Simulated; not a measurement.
Stationary points along a deformation path in CaF2

All numbers below come from DFT PBE, scalar-relativistic, plane waves, PAW. Settings: plane waves to 420 eV, k-mesh 10×10×10 (Γ-centred), Gaussian smearing 0.05 eV. No spin polarisation. Energies are free energies at this smearing, counted from the undisturbed cell; pressure is positive in compression.

Reference structure (as given, not relaxed at this level; it stands at 2.2 GPa):

```
Ca F
1.0
     0.00000    2.73125    2.73125
     2.73125    0.00000    2.73125
     2.73125    2.73125    0.00000
Ca F
1 2
Direct
  0.00000 0.00000 0.00000
  0.25000 0.25000 0.25000
  0.75000 0.75000 0.75000
```

At fixed volume and fractional coordinates, lengths along (0.000, 0.000, 1.000) are scaled against those across it; ρ is that ratio over its starting value. V = 13.583 Å³/atom. Δσ is the stress along the axis less the mean stress across it (compression positive).

| ρ | ΔE (meV/atom) | Δσ (GPa) | space group |
| --- | --- | --- | --- |
| 0.650 | 769.6 | 77.45 | I4/mmm |
| 0.707 | 459.9 | 53.99 | I4/mmm |
| 0.780 | 219.6 | 33.65 | I4/mmm |
| 0.850 | 90.1 | 20.19 | I4/mmm |
| 0.920 | 23.2 | 9.92 | I4/mmm |
| 0.960 | 5.6 | 4.81 | I4/mmm |
| 1.000 | 0.0 | 0.00 | Fm-3m |
| 1.050 | 8.0 | -5.82 | I4/mmm |
| 1.100 | 30.8 | -11.60 | I4/mmm |
| 1.200 | 116.6 | -23.58 | I4/mmm |
| 1.300 | 251.8 | -36.55 | I4/mmm |
| 1.414 | 462.6 | -52.65 | I4/mmm |
| 1.500 | 659.5 | -65.56 | I4/mmm |

Problem. How does the stress give the slope of the energy, and where is the energy stationary?

Solution. Along the path d ln(length) is 2/3 d ln ρ on the axis and −1/3 d ln ρ across it, so dE/d ln ρ = −(2/3) V Δσ: the energy falls with ρ where Δσ is positive. Δσ vanishes or changes sign at ρ = 1.000 (Fm-3m), a minimum at 0.0 meV/atom. Pairs of stationary points between two samples would go unseen, and could change a minimum read from distant neighbours into a maximum. At ρ = 1.000 the cell is cubic, where symmetry alone makes the stress isotropic and the slope zero.

Problem. Which shear constant sets the curvature at ρ = 1?

Solution. For a cubic crystal E/V = (2/3) C (ln ρ)² with C = C′ = (C11 − C12)/2, so Δσ = −2C ln ρ. The parabola of Δσ against ln ρ through ρ = 0.960, 1 and 1.050 gives C ≈ 59 GPa with the ions clamped, rough because the steps are large. It is the stress–strain coefficient at this cell's pressure of 2.2 GPa, not the zero-pressure constant.

Problem. Integrate that slope from ρ = 1 to 1.200 by the trapezoid rule.

Solution. With V/N in Å³ and 1 eV/Å³ = 160.2 GPa the slopes at ρ = 1.000, 1.050, 1.100, 1.200 are 0, 329, 656, 1333 meV/atom per unit of ln ρ. The steps add 8.0 + 22.9 + 86.5 = 117.4 meV/atom, against 116.6 from the energies; the trapezoid rule misses the curvature of the slope within each step.

Cost: 13 runs of about 1.6 core-minutes in all, on Intel Xeon Processor @ 2.50GHz (Skylake/Cascade Lake) (shared hosts).